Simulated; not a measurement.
LaSe:

```xyz
2
Lattice="0.0000 3.0300 3.0300 3.0300 0.0000 3.0300 3.0300 3.0300 0.0000" Properties=species:S:1:pos:R:3 pbc="T T T"
La    0.0000    0.0000    0.0000
Se    3.0300    3.0300    3.0300
```

Base run:

```yaml
Program: an electronic-structure code
Functional: LDA
Potentials_or_basis: built-in PAW
Cutoff: "420 eV (not typed: the program's choice for these potentials)"
k_mesh: 6 × 6 × 6
Occupations: fermi-dirac, width 0.05 eV
Spin: spin-orbit coupling, no magnetisation
```

Its results: band gap on the k mesh none (metal or under the smearing width); pressure -3.2 GPa.

Problem. The run is repeated on the same cell with these changes: functional from LDA to PBEsol. What comes out?

Solution. Band gap on the k mesh none (metal or under the smearing width); pressure -1.6 GPa.

PBEsol binds less tightly than LDA, so the same cell stands under more pressure.

Caveats: the PAW data sets come from PBE, with cores solved anew for the run's functional, which leaves a small shift of forces and pressure.

Time and hardware: of two timed runs behind this (inputs of 2 atoms), the shorter took 8.9 s of wall time and the longer 14 s, on 2 threads of Intel Xeon 6975P-C (Granite Rapids). The hosts were shared with other jobs. The program was a development build.
